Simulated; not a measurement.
## LaMg, a database entry at a rescaled volume

```yaml
crystal:
  lattice:
    - [4.00592, 0.00000, 0.00000]
    - [0.00000, 4.00592, 0.00000]
    - [0.00000, 0.00000, 4.00592]
  atoms:
    - { symbol: Mg, position: [0.00000, 0.00000, 0.00000] }
    - { symbol: La, position: [0.50000, 0.50000, 0.50000] }
```

Method: PBE, spin-orbit coupling; PAW, plane waves to 420 eV, 8×8×8 Γ-centred mesh, fermi-dirac occupations (width 0.1 eV), atoms fixed.

The state carries no moments; the state need not be the lowest.

- Electronic structure: It is a metal, with about 2.4 states/eV a cell as the mean within 0.25 eV of the Fermi level, mostly La d (76 %).
- Stress: The pressure is -0.8 GPa (compression positive), so with the atoms held at these fractions the cell would first shrink.
- Forces: The forces vanish by the symmetry of the sites.
- Formation energy: -0.11 eV an atom against the elements' usual phases (free molecules for gases, crystals otherwise, with no correction for O₂ or N₂), so it is bound against them; other compounds may still compete. Relaxing would lower it.

Origin: a database entry at a rescaled volume. Caveats: started without moments under time reversal, so no moment could form; f levels without a U or exact exchange are poorly placed.

Time and hardware: the run behind this (2 atoms in its input) took 14 s of wall time on 2 threads (processor not recorded). The program was a development build.
